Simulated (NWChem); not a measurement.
# One shape, several levels: CHF3 (SMILES FC(F)F)

Aim: a comparison of 6 runs (HF/def2-SVPD, M06-2X/def2-SVPD, PBE/def2-SVPD, PBE0/def2-SVPD, r2SCAN/def2-SVPD, CCSD(T)/def2-SVPD) of CHF3. 

Program for the calculation: NWChem 7.3.0.

6 further runs of the same task are left out: 3 that didn't finish, 3 set aside as unsound or not needed.

**What is known from experiment.**

Trifluoromethane (CHF₃), free molecule: measured properties

The values refer to the CHF₃ molecule in the gas, except for one set of distances and angles taken in the dense fluid. The rotational constant perpendicular to the symmetry axis is 10348.74 MHz, from a compilation of rotational spectroscopy [11]. Reference works give the electric dipole moment as 1.651 D [10], 1.65 D [9] and 5.51 × 10⁻³⁰ C m [8], which are the same value within rounding.

For the geometry, an earlier gas-phase electron diffraction experiment, quoted in a later paper, gave C–F = 1.3284 ± 0.0031 Å, H–C = 1.091 ± 0.014 Å and an F–C–F angle of 108.58 ± 0.44° [6]. A compiled value of that angle is 108.6° [7].

The later paper itself combined neutron and hard X-ray diffraction on the fluid around its critical point, at tens of bar and between about 25 and 60 °C. It found C–F = 1.327 Å and H–C = 1.088 Å, with nonbonded distances of 2.153 Å for F···F and 1.995 Å for H···F [6]. Both bond lengths agree with the electron diffraction results within the uncertainties of the latter. The angles in the fluid, F–C–F = 108.4° and H–C–F = 111.0°, were not refined directly but derived from the maxima of the distance distributions [6]. The H–C–F angle is about half a degree wider than exact threefold symmetry would allow with that F–C–F angle, so the two are better not imposed together on a rigid model.

The compiled first ionisation energy is 13.86 eV [1]. X-ray photoelectron spectroscopy of the free molecule gives core-level binding energies of 299.1 ± 0.2 eV for C 1s, from work of 1970, and 694.1 ± 0.2 eV for F 1s [5]. The mean static polarisability, obtained from the dielectric constant, is 3.97 × 10⁻⁴⁰ C² m² J⁻¹ [8]; it includes the vibrational (atomic) contribution and is therefore larger than a purely electronic polarisability.

Two compiled standard enthalpies of formation of the gas, −697.51 kJ/mol [2] and −695.4 kJ/mol [4], differ by 2.1 kJ/mol. The CF₃ deformation ν₃ is listed at 697 cm⁻¹ [12], an old value but close to the modern one of roughly 700 cm⁻¹.

The remaining values are doubtful. An older compiled heat of formation, −164.5 kcal/mol [3], is some 7 to 9 kJ/mol less negative than the two above. The atomisation enthalpy from the same work, 444.6 kcal/mol [3], is tied to that heat of formation and is therefore likely to be about 2 kcal/mol too small. Zero-point energy, roughly 16 kcal/mol in this molecule, also lowers the atomisation enthalpy relative to a static electronic calculation. The C–F stretching mode ν₂ is listed at 1117 cm⁻¹ [12], an old value well below the modern one of roughly 1140 cm⁻¹, and is a poor reference for a computed frequency.

Sources

[1] a printed reference work, on gas-phase proton affinities and ionisation energies
[2] a printed reference work, on standard thermodynamic data of inorganic and organic substances
[3] a printed reference work, on atomization energies and formation heats of organic molecules
[4] a printed reference work, on standard thermodynamic properties of carbon compounds
[5] a printed reference work, on core-level binding energies of small gas molecules
[6] "The structure of fluid trifluoromethane and methylfluoride" (2000, arXiv:cond-mat/0006157)
[7] a printed reference work, on bond angles and electron pair repulsion in molecules
[8] a printed reference work, on molecular polarisabilities and hyperpolarisabilities of small molecules
[9] a printed reference work, on gas-phase electric dipole moments of small molecules
[10] a printed reference work, on electric dipole moments of small molecules
[11] a printed reference work, on rotational energy levels of symmetric rotor molecules
[12] a printed reference work, on photoelectron spectra of fluoromethanes and halogenated ethane

This is context; the session makes no direct comparison.

**1. The structure to begin with**

CHF3: 5 atoms, total charge 0, spin state singlet. SMILES: `FC(F)F`. The C2–H5 distance was set to 2.404 Å, away from the relaxed value. At this shape a bond of the SMILES string is far longer than usual.

Bond lengths: F1–C2 1.331 Å, C2–F3 1.331 Å, C2–F4 1.331 Å. Angles: F1–C2–F3 108.5°, F1–C2–F4 108.5°, F3–C2–F4 108.5°.

**2. The energy at HF/def2-SVPD (run 1)**

File chf3.nw:

```
start chf3
memory total 2200 mb

geometry noautosym nocenter noautoz
  F    -1.094483   -1.560688    0.930334
  C    -0.406333   -1.174628   -0.142036
  F     0.621517   -2.004758   -0.306326
  F    -1.198403   -1.266078   -1.208276
  H     0.374370    1.082210    0.130870
end

basis spherical bse
  F library def2-SVPD
  C library def2-SVPD
  H library def2-SVPD
end

scf
  thresh 1e-08
  maxiter 80
  print low
end

task scf energy
```

Launch:

```console
$ nwchem chf3.nw > chf3.out
```

The log of the run:

```text
[...]
  functions       =    97
[...]
  wavefunction    = RHF
[...]
         Total SCF energy =   -336.294264409439
      One-electron energy =   -725.653645858968
      Two-electron energy =    259.584390364683
 Nuclear repulsion energy =    129.774991084847
        Time for solution =      8.2s
 Task  times  cpu:        8.4s     wall:        8.4s
[...]
```

Wall time 9 s (1 thread of Intel Xeon 6975P-C (Granite Rapids), shared host); peak memory 0.1 GiB.

**3. The energy at M06-2X/def2-SVPD (run 2)**

File job.xyz:

```xyz
5

F     -1.094483    -1.560688     0.930334
C     -0.406333    -1.174628    -0.142036
F      0.621517    -2.004758    -0.306326
F     -1.198403    -1.266078    -1.208276
H      0.374370     1.082210     0.130870
```

File job.nw:

```
start job
memory stack 880 mb heap 220 mb global 1100 mb
charge 0

geometry units angstrom noautosym nocenter noautoz
load job.xyz
end

basis spherical bse
* library def2-SVPD
end

dft
xc m06-2x
grid fine
convergence energy 1e-08
maxiter 100
mulliken
print medium
end

task dft energy
```

Launch:

```console
$ nwchem job.nw > job.out
```

The log of the run:

```text
[...]
          Wavefunction type:  closed shell.
          No. of atoms     :     5
          No. of electrons :    34
[...]
          Charge           :     0
          Spin multiplicity:     1
[...]
          AO basis - number of functions:    97
[...]
              XC Information
              --------------
                       M06-2X Method XC Functional
                     Hartree-Fock (Exact) Exchange  0.540
                        M06-2X Exchange Functional  1.000
                      M06-2X Correlation Potential  1.000
[...]
 d= 0,ls=0.0,diis     1   -337.4981469346 -4.67D+02  1.98D-02  1.63D+00     1.1
[...]
 d= 0,ls=0.0,diis    10   -337.6955942041 -4.90D-10  3.37D-07  3.51D-09     9.3
         Total DFT energy =     -337.695594204124
      One electron energy =     -725.787730040038
           Coulomb energy =      295.070129296481
    Exchange-Corr. energy =      -36.752984545413
 Nuclear repulsion energy =      129.774991084847
[...]
      Total Density - Mulliken Population Analysis
     ---------------------------------------------
    Atom       Charge   Shell Charges
 -----------   ------   -------------------------------------------------------
    1 F    9     9.34   1.99  1.14  0.79  0.05  3.33  1.89  0.12  0.01  0.01
    2 C    6     5.13   1.99  0.93 -0.01  0.17  1.70  0.18  0.16  0.01
    3 F    9     9.34   1.99  1.14  0.79  0.05  3.33  1.89  0.12  0.01  0.01
    4 F    9     9.34   1.99  1.14  0.79  0.05  3.33  1.89  0.12  0.01  0.01
    5 H    1     0.86   0.45  0.42  0.00 -0.01
[...]
```

Run time: 9.9 s. Hardware: 1 thread of Intel Xeon 6975P-C (Granite Rapids), shared host; peak memory 0.11 GiB.

Run 3 isn't shown in full; the table further down has it.

**4. A single-point energy at PBE0/def2-SVPD (run 4)**

File run.py:

```python
from ase import Atoms
from ase.calculators.nwchem import NWChem

molecule = Atoms(['F', 'C', 'F', 'F', 'H'], positions=[
    [-1.094483, -1.560688, 0.930334],
    [-0.406333, -1.174628, -0.142036],
    [0.621517, -2.004758, -0.306326],
    [-1.198403, -1.266078, -1.208276],
    [0.374370, 1.082210, 0.130870],
])

calc = NWChem(
    label='struct',
    theory='dft',
    memory='2200 mb',
    basis='def2-SVPD',
    basispar='spherical bse',
    dft={'xc': 'pbe0', 'mult': '1', 'grid': 'fine', 'convergence': 'energy 1e-08', 'iterations': '100', 'mulliken': None},
    task='energy',
)
molecule.calc = calc

print(f"energy = {molecule.get_potential_energy():.6f} eV")
print("dipole (e A):", molecule.get_dipole_moment().round(4))
```

Launch:

```console
$ export ASE_NWCHEM_COMMAND="nwchem PREFIX.nwi > PREFIX.nwo"
$ python run.py
```

The log of the run:

```text
energy = -9183.708686 eV
dipole (e A): [0.0336 0.0973 0.0118]
```

The calculator wrote struct.nwi:

```
title "struct"

permanent_dir struct

scratch_dir struct

start struct

geometry units angstrom nocenter noautosym noautoz
  F  -1.0944830000000001e+00 -1.5606880000000001e+00 9.3033399999999999e-01
  C  -4.0633300000000000e-01 -1.1746280000000000e+00 -1.4203600000000000e-01
  F  6.2151699999999999e-01 -2.0047579999999998e+00 -3.0632599999999999e-01
  F  -1.1984030000000001e+00 -1.2660780000000000e+00 -1.2082759999999999e+00
  H  3.7436999999999998e-01 1.0822099999999999e+00 1.3086999999999999e-01
end

memory 2200 mb

basis spherical bse noprint
   * library def2-SVPD
end

dft
  xc pbe0
  mult 1
  grid fine
  convergence energy 1e-08
  iterations 100
  mulliken
end

task dft energy
```

struct.nwo:

```text
Northwest Computational Chemistry Package (NWChem) 7.3.0
             --------------------------------------------------------

           Job information
           ---------------

    nwchem branch   = 7.3.0
    use scalapack   = T
    input           = struct.nwi
    prefix          = struct.
    data base       = struct/struct.db
    status          = startup
    nproc           =        1

           Memory information
           ------------------

    heap     =     72089600 doubles =      550.0 Mbytes
    stack    =     72089597 doubles =      550.0 Mbytes
    global   =    144179200 doubles =     1100.0 Mbytes (distinct from heap & stack)
    total    =    288358397 doubles =     2200.0 Mbytes
    verify   = yes
    hardfail = no

[... 92 lines left out ...]
  convergence criterion.
[... 18 lines left out ...]
          Convergence on density requested:  1.00D-05
[... 24 lines left out ...]
          Convergence Information
[... 58 lines left out ...]
   convergence    iter        energy       DeltaE   RMS-Dens  Diis-err    time
[... 16 lines left out ...]
           Coulomb energy =      295.061335458007
[... 7 lines left out ...]
                       DFT Final Molecular Orbital Analysis
[... 710 lines left out ...]
 center of mass
 --------------
 x =  -0.97862070 y =  -2.82896178 z =  -0.34209838

 moments of inertia (a.u.)
 ------------------
         206.648740579217          37.597432615772           4.545781641855
          37.597432615772         302.320804317297          13.145521779644
           4.545781641855          13.145521779644         195.231521412046

     Multipole analysis of the density
     ---------------------------------

     L   x y z        total         alpha         beta         nuclear
     -   - - -        -----         -----         ----         -------
     0   0 0 0     -0.000000    -17.000000    -17.000000     34.000000

     1   1 0 0      0.063588     16.194572     16.194572    -32.325556
[... 8 lines of this table left out ...]
     2   0 0 2    -16.814943    -47.531629    -47.531629     78.248315

 Task  times  cpu:        8.5s     wall:        8.5s
 Total times  cpu:        8.6s     wall:        8.6s
```

Wall time 9.6 s (1 thread of Intel Xeon 6975P-C (Granite Rapids), shared host); peak memory 0.12 GiB.

Run 5 isn't shown in full; the table further down has it.

**5. The energy at CCSD(T)/def2-SVPD (run 6)**

File chf3.nw:

```
start chf3
memory total 2200 mb
geometry noautosym nocenter noautoz
 F    -1.094483   -1.560688    0.930334
 C    -0.406333   -1.174628   -0.142036
 F     0.621517   -2.004758   -0.306326
 F    -1.198403   -1.266078   -1.208276
 H     0.374370    1.082210    0.130870
end
basis spherical bse
 F library def2-SVPD
 C library def2-SVPD
 H library def2-SVPD
end
scf
 thresh 1e-08
 maxiter 80
end
ccsd
 freeze core 4
 maxiter 60
end
task ccsd(t) energy
```

Launch:

```console
$ nwchem chf3.nw > chf3.out
```

The log of the run:

```text
[...]
  functions       =    97
[...]
  wavefunction    = RHF
[...]
         Total SCF energy =   -336.294264409439
      One-electron energy =   -725.653645858968
      Two-electron energy =    259.584390364683
 Nuclear repulsion energy =    129.774991084847
        Time for solution =      8.2s
[...]
 Total MP2 energy:           -337.054799347678227
[...]
             energy      energy      error      ampl     ampl      Block
                                                time     time      time
[...]
 Total CCSD energy:           -337.082242539241349
[...]
 Total CCSD+T(CCSD) energy:           -337.115649126607195
[...]
 Total CCSD(T) energy:                -337.112773370097443
[...]
```

Run time: 2 min. Hardware: 1 thread of Intel Xeon 6975P-C (Granite Rapids), shared host; peak memory 0.35 GiB.

**6. The series**

| run | level | iteration cap | module | energy (Eh) | wall time |
| --- | --- | --- | --- | --- | --- |
| 1 | HF/def2-SVPD | 80 | scf | -336.294264 | 9 s |
| 2 | M06-2X/def2-SVPD | 100 | dft | -337.695594 | 9.9 s |
| 3 | PBE/def2-SVPD | 100 | dft | -337.521102 | 11 s |
| 4 | PBE0/def2-SVPD | 100 | dft | -337.495072 | 9.6 s |
| 5 | r2SCAN/def2-SVPD | 100 | dft | -337.681595 | 12 s |
| 6 | CCSD(T)/def2-SVPD | 80 | ccsd(t) | -337.112773 | 2 min |

**7. What came out**

```
                                          quantity          value
                               run 6: total energy  -337.11277 Eh
        run 6: HOMO energy (Hartree–Fock orbitals)      -10.74 eV
        run 6: LUMO energy (Hartree–Fock orbitals)       -1.18 eV
      run 6: HOMO–LUMO gap (Hartree–Fock orbitals)        9.56 eV
run 6: correlation energy (4 core orbitals frozen)     -818.5 mEh
                             run 6: (T) correction     -30.53 mEh
```

Over runs 2, 3, 4, 5 the dipole moment (its size) runs from 0.18 D (PBE/def2-SVPD) to 0.74 D (M06-2X/def2-SVPD). Over runs 2, 3, 4, 5 the HOMO–LUMO gap runs from 2.25 eV (PBE/def2-SVPD) to 5.86 eV (M06-2X/def2-SVPD). Totals of different functionals can't be ranked against each other. In runs 1, 2, 3, 4, 5, 6 a closed-shell determinant meets a far-stretched bond, which it describes badly. All runs together took 2.8 min, the longest 2 min.
